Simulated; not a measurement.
Stiffness of LuHg from strained cells

```yaml
crystal:
  lattice:
    - [3.60700, 0.00000, 0.00000]
    - [0.00000, 3.60700, 0.00000]
    - [0.00000, 0.00000, 3.60700]
  atoms:
    - { symbol: Lu, position: [0.50000, 0.50000, 0.50000] }
    - { symbol: Hg, position: [0.00000, 0.00000, 0.00000] }
```

Atom numbers follow the list: Lu1, Hg2.

The cell is COD entry 1523433, as deposited and not checked against the literature; nothing was relaxed.

Spin–orbit coupling is left out, though it moves levels of the heavy atoms by tenths of an eV or more.

Theory: DFT, PBE, all-electron LAPW, scalar-relativistic.

The runs use a Γ-centred 10×10×10 k mesh, Fermi–Dirac smearing of 0.05 eV, basis error target 0.25 meV/atom, no spin polarisation.

The unstrained cell is at 3.05 GPa. Large strains and very small stresses are left out. Each strain is applied once, with fractional coordinates held (clamped ions), and σ below is the change of stress, positive in tension. One finite strain gives stress–strain coefficients at this pressure with an error of the order of the strain times third-order constants, a few per cent for each per cent of strain. In a metal the k mesh adds noise of tens of per cent to soft shears.

Estimate the stiffness probed by this change, and the stress that it gives: z strained by +1 % at fixed volume.

σzz − σxx = 0.70 GPa and εzz − εxx = 0.0150, so C11 − C12 = (σzz − σxx)/(εzz − εxx) = 47 GPa.

Scaling the volume by 0.9800 and 1.0200 gives 4.85 GPa and 1.44 GPa. Combine this with the best C11 − C12 to estimate C11 and C12.

B = −ΔP/Δln V = 85.4 GPa = (C11 + 2 C12)/3; with C11 − C12 = 47.0 GPa, C11 = B + (2/3)(C11 − C12) = 117 GPa and C12 = B − (C11 − C12)/3 = 70 GPa.

Timing: 4 timed runs behind this (inputs of 2 atoms) took 25 to 53 s of wall time each, on one thread of AMD EPYC 9R45 (Zen 5), where recorded. Launch command: `dft run input.yaml --threads 1 --pin off --max-ram 2048MiB --backend cpu --events-out ev --progress --plain --runs-dir out`. Some hosts were shared, and the program was a development build.
